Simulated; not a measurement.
LaMg₃: settings compared

Launch command:

```bash
dft run input.yaml --threads 1 --pin off --max-ram 2560MiB --backend cpu --events-out ev --progress --plain --runs-dir out
```

The input file (plane waves):

```yaml
crystal:
  lattice:
    - [0.0, 3.722384, 3.722384]
    - [3.722384, 0.0, 3.722384]
    - [3.722384, 3.722384, 0.0]
  atoms:
    - { symbol: La, position: [0.0, 0.0, 0.0] }
    - { symbol: Mg, position: [0.5, 0.5, 0.5] }
    - { symbol: Mg, position: [0.25, 0.25, 0.25] }
    - { symbol: Mg, position: [0.75, 0.75, 0.75] }
  symmetry: { tolerance: 0.0003 }
kpoints:
  mp_grid: { grid: [4, 4, 4], shift: [0, 0, 0] }
magnetization:
  spin_polarized: false
scf:
  occupations: { method: fermi_dirac }
hamiltonian:
  pseudopotentials: { kind: paw }
  xc: pbe
basis:
  ecutwfc: 420
output:
  forces: true
  stress: true
  eigenvalues: true
relax:
  max_steps: 40
  cell: {}
```

Origin of the cell: a database entry, scaled a little.

The smearing width isn't typed, so it takes its default of 0.1 eV.

Output of this run (shortened):

```
Pseudopotentials: kind: paw
Pseudopotential: La, paw, valence charge 11, recommended cutoff 420 eV (normal), La.paw
Pseudopotential: Mg, paw, valence charge 10, recommended cutoff 420 eV (normal), Mg.paw
Functional definition: PBE
  exchange = pbe_x(kappa = kappa, mu = beta*pi^2/3)
  correlation = pbe_c(beta = beta)
Crystal: 4 atoms, lattice volume = 103.156 Å³
Basis set: ecut = 420 eV, 1989 PW (Γ), exchange–correlation on 72×72×72 points (8 copies of the dense FFT grid, shifted against one another)
Bands: 25, of which v1, the nominal top of the filled ones, is band 21 counted from 1 (20 counted from 0)
Symmetry: 48 space group operations
Space group: Fm-3m (ITA 225), of the structure as read, at distance tolerance 1.4e-3 Å
k-points: 8 of 64
[… 4 lines left out …]
Initial density: superposition of atomic densities (neutral atoms: chi_scale 0, normalization atom), corrected by the library's trained network
Functional: x = pbe(κ = 0.804, μ = 0.219515), c = pbe(β = 0.066725)
SCF iter   1: F=—  HF=-12022.054610 eV  Δρ=1.36e-3  dr2=3.87e-3
SCF iter   2: F=—  HF=-12022.054265 eV  Δρ=6.48e-4  dr2=5.13e-4
SCF iter   3: F=—  HF=-12022.054213 eV  Δρ=2.53e-4  dr2=7.51e-5
SCF iter   4: F=—  HF=-12022.054244 eV  Δρ=1.24e-4  dr2=1.55e-5
SCF iter   5: F=—  HF=-12022.054254 eV  Δρ=2.93e-5  dr2=7.02e-7
SCF iter   6: F=-12022.054254 eV  HF=-12022.054254 eV  Δρ=3.68e-6  dr2=8.21e-9
relax step   1: F+E_penalty+E_count = -12022.054254 eV  Δ(F+E_penalty+E_count) = +0.000e0 eV  max|allowed force component| = 6.650e-18 eV/Å  Δτ_max = 0.0000 Å  P = +1.143 GPa  Ω = 103.156 Å³ […]
relax step   2: F+E_penalty+E_count = -12022.064742 eV  Δ(F+E_penalty+E_count) = -1.049e-2 eV  max|allowed force component| = 2.776e-17 eV/Å  Δτ_max = 0.0000 Å  P = +0.026 GPa  Ω = 106.111 Å³ […]
relax step   3: F+E_penalty+E_count = -12022.064801 eV  Δ(F+E_penalty+E_count) = -5.884e-5 eV  max|allowed force component| = 2.602e-17 eV/Å  Δτ_max = 0.0000 Å  P = +0.025 GPa  Ω = 106.111 Å³  stress off target by 2.52e-2 GPa […]
SCF 3 converged in 4 iterations: F = -12022.064801 eV  dr2 = 3.75e-11
basis re-selected at this cell: Δ(F+E_penalty+E_count) = -5.884e-5 eV, ΔP = -0.000 GPa vs the last step (what re-selecting the basis moved, of the pressure what is left beyond the Pulay corre […]
SCF converged after 4 iterations
Free energy (F): -12022.064801 eV
Harris-Foulkes:  -12022.064801 eV  (|F-HF|=1.27e-9)
Internal energy: -12022.010267 eV  (E = F + TS)
E sigma→0 (E₀):  -12022.037534 eV
Entropy (-TS):   -0.054535 eV (-13.634 meV/atom)
Fermi energy:    7.306245 eV
--- Per-component energies (eV) ---
  E_band       = -1100.132826
  E_kinetic    = 416.750344
  E_local      = -5245.418343  (includes V_loc(G=0)·N_el)
  E_nonlocal   = 381.725533
  E_hartree    = 1875.682466
  E_xc         = -224.519367
  E_vxc        = -257.446742  (∫ρ·V_xc dr)
  E_paw        = -6293.164488  (= ΣΔE_a)
  E_vpaw       = -147.108409  (= ΣTr[D̂ρ^β])
  E_aug_tail   = -0.000010  (compensation charges beyond the density's cutoff)
  E_ewald      = -2933.066402
  E_smearing   = -0.054535  (= −TS)
  Σ components = -12022.064801   (vs F -12022.064801, Δ=0.00e0)
--- Forces (eV/Å), atoms counted from 1 ---
  atom   1  La     0.000000     0.000000    -0.000000
  atom   2  Mg     0.000000     0.000000     0.000000
  atom   3  Mg     0.000000    -0.000000    -0.000000
  atom   4  Mg    -0.000000     0.000000     0.000000
  max |Σ_I F_I| component: 4.63e-18 eV/Å
--- Stress (GPa, compression-positive) ---
        0.025160      -0.000000      -0.000000
       -0.000000       0.025160      -0.000000
       -0.000000       0.000000       0.025160
  P = ⅓ Tr σ = 0.0252 GPa (0.252 kbar)
--- Relaxed structure (2 steps of the walk, 2 accepted, 1 SCFs on fresh bases) ---
  F+E_penalty+E_count = -12022.064801 eV   max|allowed force component| = 2.602e-17 eV/Å   (the final SCF, on the basis selected at the relaxed cell)
  cell:  # Å, volume = 106.1109 Å³
    - [0.0, 3.757595, 3.757595]
    - [3.757595, 0.0, 3.757595]
    - [3.757595, 3.757595, 0.0]
  atoms:
    - { symbol: La, position: [0.0, 0.0, 0.0] }
    - { symbol: Mg, position: [0.5, 0.5, 0.5] }
    - { symbol: Mg, position: [0.25, 0.25, 0.25] }
    - { symbol: Mg, position: [0.750000, 0.750000, 0.750000] }
```

The same input was run again with these changes:

1. `kpoints.mp_grid.grid` [4, 4, 4] → [6, 6, 6]
2. `scf.mixing.algorithm` default → anderson; `scf.mixing.beta` default → 0.1; `basis.ecutrho_ratio` default → 8
3. `scf.mixing.preconditioner` default → ldos
4. `crystal.symmetry` { tolerance: 0.0003 } → { detect: false }

```csv
run,end,SCF iterations,volume (Å³/atom),max force component (eV/Å),moment (μB),ΔE(σ→0) (meV/atom)
base,converged,15,26.53,0.000,–,0
1,converged,15,26.43,0.000,–,-5.57
2,converged,21,26.53,0.000,–,0.00
3,converged,15,26.53,0.000,–,0.00
4,converged,22,26.56,0.001,–,-0.01
```

Energies are compared only where functional, datasets, charge and starting cell are the same.

Caveats of the base run: no moments, though an odd count or open d shells may carry them; no spin-orbit coupling, though heavy elements are present; the k mesh is coarse if the cell is a metal; the relaxation held the start's symmetry, so the end may be a saddle point.

Run 4: the displaced walk ended near the symmetry of the start; the program displaced the start to leave a saddle point.

Time of the base run: 3.5 s on 1 thread of Intel(R) Xeon(R) Platinum 8488C (Sapphire Rapids) (shared host), peak memory 0.41 GiB, from the program's own first density.
